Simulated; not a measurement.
All cells below were computed with PBE (plane-wave PAW, no spin polarisation, atoms fixed as given).

Problem. Rank them by the largest positive Bader charge, smallest first.
A.
CsH (420 eV, 7×7×7 mesh on the cell that ran, as a rule the primitive one, fermi-dirac 0.1 eV)
```
Cs H
1.0
     0.00000    3.23530    3.23530
     3.23530    0.00000    3.23530
     3.23530    3.23530    0.00000
Cs H
1 1
Direct
  0.00000 0.00000 0.00000
  0.50000 0.50000 0.50000
```
B.
TaGa3 (420 eV, 10×10×10 mesh on the cell that ran, as a rule the primitive one, fermi-dirac 0.1 eV)
```
Ta Ga
1.0
     0.00000    3.77004    0.00000
     3.77004    0.00000    0.00000
     1.88502    1.88502   -4.36417
Ta Ga
1 3
Direct
  0.00000 0.00000 0.00000
  0.50000 0.50000 0.00000
  0.25000 0.75000 0.50000
  0.75000 0.25000 0.50000
```
C.
ZrRh (420 eV, 10×10×10 mesh on the cell that ran, as a rule the primitive one, fermi-dirac 0.1 eV)
```
Rh Zr
1.0
     3.26905    0.00000    0.00000
     0.00000    3.26905    0.00000
     0.00000    0.00000    3.26905
Rh Zr
1 1
Direct
  0.00000 0.00000 0.00000
  0.50000 0.50000 0.50000
```

Solution. B (+0.62 e), A (+0.75 e), C (+1.43 e).

Origins: TaGa3, a database entry at a rescaled volume; CsH, a database entry at a rescaled volume; ZrRh, a database entry at a rescaled volume. Caveats for one or more cells: the mesh misses a band edge that the path finds.

Cost: 3 timed runs behind this (inputs of 2 to 4 atoms) took 11 to 85 s of wall time each, on one thread of Arm Neoverse V2 (where recorded). Some hosts were shared, and the program was a development build.
